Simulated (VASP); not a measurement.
# ScF3 in VASP: one cell, several levels of theory, part 2 of 2

VASP 6.6.1, plane waves, PAW. The steps go on from the part before.

## Step 3: r2SCAN

The input, INCAR:

```
ENCUT = 520.000000
SIGMA = 0.010000
EDIFF = 1.00e-07
ALGO = Normal
METAGGA = R2SCAN
PREC = Accurate
IBRION = -1
ISIF = 2
ISMEAR = 0
NBANDS = 24
NELM = 120
NSW = 0
LASPH = .TRUE.
LCHARG = .FALSE.
LWAVE = .FALSE.
LREAL = .FALSE.
```

The input, KPOINTS:

```
KPOINTS created by Atomic Simulation Environment
0
Gamma
6 6 6
0 0 0
```

The input, KPOINTS_OPT:

```
special points
4
Reciprocal
0.0000000000 0.0000000000 0.0000000000 1
0.0000000000 0.5000000000 0.0000000000 1
0.5000000000 0.5000000000 0.0000000000 1
0.5000000000 0.5000000000 0.5000000000 1
```

The input, POSCAR:

```
Sc F
 1.0000000000000000
     4.0297560032966935   -0.0000000000000000   -0.0000000000000000
    -0.0000000000000000    4.0297560032966935   -0.0000000000000000
    -0.0000000000000000   -0.0000000000000000    4.0297560032966935
 Sc  F
   1   3
Cartesian
 -0.0000000000000000 -0.0000000000000000 -0.0000000000000000
  2.0148780016483467 -0.0000000000000000 -0.0000000000000000
 -0.0000000000000000  2.0148780016483467 -0.0000000000000000
 -0.0000000000000000 -0.0000000000000000  2.0148780016483467
```

Command:

```bash
mpirun -np 1 vasp_std
```

Printed to the terminal (iteration lines stand in OSZICAR):

```text
POSCAR found type information on POSCAR ScF
 POSCAR found :  2 types and       4 ions
 -----------------------------------------------------------------------------
|                                                                             |
|                                                                             |
|     You enforced a specific xc type in the INCAR file but a different       |
|     I HOPE YOU KNOW WHAT YOU ARE DOING!                                     |
|                                                                             |
 -----------------------------------------------------------------------------

 LDA part: xc-table for (None), standard interpolation
 POSCAR, INCAR and KPOINTS ok, starting setup
 FFT: planning ... GRIDC
 FFT: planning ... GRID_SOFT
 FFT: planning ... GRID
 WAVECAR not read
 entering main loop
 Start KPOINTS_OPT (optional k-point list driver)
k-point batch [1-4\4]
```

OSZICAR, shortened:

```text
N       E                     dE             d eps       ncg     rms          rms(c)
DAV:   1     0.385554530405E+03    0.38555E+03   -0.15460E+04   968   0.137E+03
DAV:   2    -0.186830208986E+02   -0.40424E+03   -0.38091E+03  1232   0.431E+02
DAV:   3    -0.511724208634E+02   -0.32489E+02   -0.32196E+02  1336   0.147E+02
DAV:   4    -0.518873165369E+02   -0.71490E+00   -0.71436E+00  1096   0.205E+01
DAV:   5    -0.519124367129E+02   -0.25120E-01   -0.25119E-01  1376   0.402E+00    0.166E+01
DAV:   6    -0.375547456669E+02    0.14358E+02   -0.74024E+00  1432   0.438E+01    0.603E+00
DAV:   7    -0.376159375225E+02   -0.61192E-01   -0.22644E+00  1376   0.157E+01    0.371E+00
DAV:   8    -0.377194756457E+02   -0.10354E+00   -0.10494E+00  1352   0.112E+01    0.233E+00
DAV:   9    -0.376335331609E+02    0.85942E-01   -0.19294E-01  1416   0.594E+00    0.659E-01
DAV:  10    -0.376291095647E+02    0.44236E-02   -0.77201E-02  1152   0.208E+00    0.452E-01
[... 9 lines left out ...]
   1 F= -.37628574E+02 E0= -.37628574E+02  d E =-.976922-149
       N       E                     dE             ncg
DAV:   1     0.603006244497E+03   -0.33441E+04      192
DAV:   2    -0.941370989007E+03   -0.15444E+04      208
DAV:   3    -0.109736266944E+04   -0.15599E+03      224
DAV:   4    -0.110162204704E+04   -0.42594E+01      248
DAV:   5    -0.110175785035E+04   -0.13580E+00      248
DAV:   6    -0.110176026951E+04   -0.24192E-02      256
DAV:   7    -0.110176035973E+04   -0.90215E-04      256
DAV:   8    -0.110176035986E+04   -0.13467E-06      184
DAV:   9    -0.110176035986E+04   -0.33756E-08      128
```

Parts of OUTCAR:

```text
k-points           NKPTS =     20   k-points in BZ     NKDIM =     20   number of bands    NBANDS=     24

   NELECT =      32.0000    total number of electrons

   dimension x,y,z NGX =    30 NGY =   30 NGZ =   30
   dimension x,y,z NGXF=    60 NGYF=   60 NGZF=   60

  energy-cutoff  :      520.00
  volume of cell :       65.44
      direct lattice vectors                 reciprocal lattice vectors
     4.029756003  0.000000000  0.000000000     0.248153982  0.000000000  0.000000000
     0.000000000  4.029756003  0.000000000     0.000000000  0.248153982  0.000000000
     0.000000000  0.000000000  4.029756003     0.000000000  0.000000000  0.248153982

 k-points in reciprocal lattice and weights: KPOINTS created by Atomic Simulation Env
   0.00000000  0.00000000  0.00000000       0.005
   0.16666667  0.00000000  0.00000000       0.028
   0.33333333  0.00000000  0.00000000       0.028
   0.50000000  0.00000000  0.00000000       0.014
   0.16666667  0.16666667  0.00000000       0.056
   0.33333333  0.16666667  0.00000000       0.111
   0.50000000  0.16666667  0.00000000       0.056
   0.33333333  0.33333333  0.00000000       0.056
[... 12 more k-points ...]

 E-fermi :  -3.9479

 k-point     1 :       0.0000    0.0000    0.0000
  band No.  band energies     occupation
      1     -51.7620      2.00000
      2     -29.4492      2.00000
      3     -29.4492      2.00000
      4     -29.4492      2.00000
      5     -25.3025      2.00000
      6     -25.0536      2.00000
      7     -25.0536      2.00000
      8      -5.8296      2.00000
      9      -5.8296      2.00000
     10      -5.8296      2.00000
     11      -4.7000      2.00000
     12      -4.7000      2.00000
     13      -4.7000      2.00000
     14      -4.6477      2.00000
     15      -4.6477      2.00000
     16      -4.6477      2.00000
     17       2.8867      0.00000
     18       2.8867      0.00000
     19       2.8867      0.00000
     20       4.4410      0.00000
     21       4.4617      0.00000
     22       4.4618      0.00000
     23      12.9409      0.00000
     24      12.9409      0.00000

 k-point     2 :       0.1667    0.0000    0.0000
  band No.  band energies     occupation
      1     -51.7607      2.00000
      2     -29.5851      2.00000
      3     -29.4482      2.00000
      4     -29.4482      2.00000
      5     -25.2471      2.00000
      6     -25.0525      2.00000
      7     -24.8682      2.00000
      8      -6.1037      2.00000
      9      -5.7972      2.00000
     10      -5.7972      2.00000
     11      -4.9142      2.00000
     12      -4.8055      2.00000
     13      -4.8055      2.00000
     14      -4.7287      2.00000
     15      -4.6624      2.00000
     16      -4.6624      2.00000
     17       2.8961      0.00000
     18       3.0983      0.00000
     19       3.0983      0.00000
     20       4.4683      0.00000
     21       4.7241      0.00000
     22       5.0083      0.00000
     23      11.3512      0.00000
     24      13.2172      0.00000

 k-point     3 :       0.3333    0.0000    0.0000
  band No.  band energies     occupation
      1     -51.7583      2.00000
      2     -29.8255      2.00000
      3     -29.4462      2.00000
      4     -29.4462      2.00000
      5     -25.2199      2.00000
      6     -25.0502      2.00000
      7     -24.4375      2.00000
      8      -6.7751      2.00000
      9      -5.7042      2.00000
     10      -5.7042      2.00000
     11      -5.2225      2.00000
     12      -5.0649      2.00000
     13      -5.0649      2.00000
     14      -4.7855      2.00000
     15      -4.6609      2.00000
     16      -4.6609      2.00000
     17       2.9151      0.00000
     18       3.5213      0.00000
     19       3.5213      0.00000
     20       4.4809      0.00000
     21       5.3791      0.00000
     22       6.1087      0.00000
     23       9.4843      0.00000
     24      13.8506      0.00000

 k-point     4 :       0.5000    0.0000    0.0000
  band No.  band energies     occupation
      1     -51.7571      2.00000
      2     -29.9336      2.00000
      3     -29.4451      2.00000
      4     -29.4451      2.00000
      5     -25.2134      2.00000
      6     -25.0491      2.00000
      7     -24.2212      2.00000
      8      -7.1309      2.00000
      9      -5.6211      2.00000
     10      -5.6211      2.00000
     11      -5.3206      2.00000
     12      -5.2277      2.00000
     13      -5.2277      2.00000
     14      -4.8135      2.00000
     15      -4.6591      2.00000
     16      -4.6591      2.00000
     17       2.9247      0.00000
     18       3.7339      0.00000
     19       3.7339      0.00000
     20       4.4871      0.00000
     21       5.7767      0.00000
     22       6.9025      0.00000
     23       8.3728      0.00000
     24      14.2264      0.00000

 k-point     5 :       0.1667    0.1667    0.0000
  band No.  band energies     occupation
      1     -51.7595      2.00000
      2     -29.5854      2.00000
      3     -29.5826      2.00000
      4     -29.4472      2.00000
      5     -25.1800      2.00000
      6     -24.9119      2.00000
      7     -24.8343      2.00000
      8      -6.1057      2.00000
      9      -6.0636      2.00000
     10      -5.7660      2.00000
     11      -5.2024      2.00000
     12      -4.8468      2.00000
     13      -4.8364      2.00000
     14      -4.8127      2.00000
     15      -4.7494      2.00000
     16      -4.6066      2.00000
     17       3.0994      0.00000
     18       3.1154      0.00000
     19       3.2918      0.00000
     20       4.6616      0.00000
     21       5.1652      0.00000
     22       5.2022      0.00000
     23      11.4333      0.00000
     24      11.7567      0.00000

 k-point     6 :       0.3333    0.1667    0.0000
  band No.  band energies     occupation
      1     -51.7571      2.00000
      2     -29.8243      2.00000
      3     -29.5818      2.00000
      4     -29.4452      2.00000
      5     -25.1548      2.00000
      6     -24.8753      2.00000
      7     -24.4361      2.00000
      8      -6.7689      2.00000
      9      -6.0319      2.00000
     10      -5.6756      2.00000
     11      -5.5992      2.00000
     12      -5.0633      2.00000
     13      -5.0143      2.00000
     14      -4.8195      2.00000
     15      -4.7758      2.00000
     16      -4.5528      2.00000
     17       3.1255      0.00000
     18       3.5301      0.00000
     19       3.6878      0.00000
     20       4.7579      0.00000
     21       5.7297      0.00000
     22       6.2971      0.00000
     23       9.7028      0.00000
     24      12.2235      0.00000

 k-point     7 :       0.5000    0.1667    0.0000
  band No.  band energies     occupation
      1     -51.7559      2.00000
      2     -29.9324      2.00000
      3     -29.5807      2.00000
      4     -29.4441      2.00000
      5     -25.1499      2.00000
      6     -24.8727      2.00000
      7     -24.2203      2.00000
      8      -7.1282      2.00000
      9      -5.9777      2.00000
     10      -5.7735      2.00000
     11      -5.5934      2.00000
     12      -5.2228      2.00000
     13      -5.0813      2.00000
     14      -4.8158      2.00000
     15      -4.7752      2.00000
     16      -4.5474      2.00000
     17       3.1348      0.00000
     18       3.7425      0.00000
     19       3.8901      0.00000
     20       4.7779      0.00000
     21       6.0831      0.00000
     22       7.1283      0.00000
     23       8.5768      0.00000
     24      12.7506      0.00000

 k-point     8 :       0.3333    0.3333    0.0000
  band No.  band energies     occupation
      1     -51.7547      2.00000
      2     -29.8230      2.00000
      3     -29.8206      2.00000
      4     -29.4432      2.00000
      5     -25.1338      2.00000
      6     -24.4544      2.00000
      7     -24.4173      2.00000
      8      -6.7717      2.00000
      9      -6.7348      2.00000
     10      -6.0320      2.00000
     11      -5.5902      2.00000
     12      -5.0896      2.00000
     13      -5.0017      2.00000
     14      -4.9935      2.00000
     15      -4.9840      2.00000
     16      -4.3179      2.00000
     17       3.5393      0.00000
     18       3.5558      0.00000
     19       4.0354      0.00000
     20       5.0114      0.00000
     21       6.5338      0.00000
     22       6.9791      0.00000
     23      10.1571      0.00000
     24      10.4984      0.00000

[... the tables of k-points 9 to 20 left out ...]

  Total        0.3581583      0.3581583      0.3581583     -0.0000000     -0.0000000      0.0000000
  in kB        8.7689861      8.7689861      8.7689861     -0.0000000     -0.0000000      0.0000000
  external PRESSURE =       8.7689861 kB  Pullay stress =       0.0000000 kB

 POSITION                                       TOTAL-FORCE (eV/Angst)
 -----------------------------------------------------------------------------------
      0.00000      0.00000      0.00000         0.000000      0.000000      0.000000
      2.01488      0.00000      0.00000         0.000000      0.000000      0.000000
      0.00000      2.01488      0.00000         0.000000      0.000000      0.000000
      0.00000      0.00000      2.01488         0.000000      0.000000      0.000000
 -----------------------------------------------------------------------------------
    total drift:                                0.000000      0.000000      0.000000

  FREE ENERGIE OF THE ION-ELECTRON SYSTEM (eV)
  ---------------------------------------------------
  free  energy   TOTEN  =       -37.6285735645 eV

  energy  without entropy=      -37.6285735645  energy(sigma->0) =      -37.62857356
```

Hardware: 1 MPI rank of Intel Xeon Platinum 8488C, shared host.

The levels at the points of KPOINTS_OPT are read from vasprun.xml.

Levels at the named points, in eV from the top of band v (v: the last filled band by count, c: the next):

```tsv
point	v−1	v	c	c+1
Γ	-0.52	-0.52	7.02	7.02
X	-0.53	-0.53	7.06	7.86
M	-0.91	0.00	7.90	7.90
R	0.00	0.00	8.56	8.56
```

The r2SCAN gap is 7.02 eV and indirect (R to Γ), with 7.53 eV as the least direct one. The pressure is 0.88 GPa; the forces vanish within 0.01 eV/Å.

## Step 4: What came out

This closing draws on all 2 parts.

```
 level  gap (eV)  pressure (GPa)  unnamed: gap (eV)  unnamed: pressure (GPa)
   PBE      6.25            2.85              6.28                    2.33
r2SCAN      7.02            0.88              6.98                    0.04
```

In words: The gap spans 6.25 eV (PBE) to 7.02 eV (r2SCAN). The pressure is highest with PBE (2.9 GPa) and lowest with r2SCAN (0.9 GPa), which orders the cells that they would relax to. The two programs agree on the gap within 0.04 eV, far less than the spread between functionals. Datasets and cutoffs are each program's own.

Wall time of the runs with 4 atoms in the input: PBE single point, 40 s; r2SCAN single point, 1.8 min. They ran on one MPI rank of Intel Xeon Platinum 8488C. This isn't a like-for-like benchmark. The machines were shared with other jobs, which can slow a run.
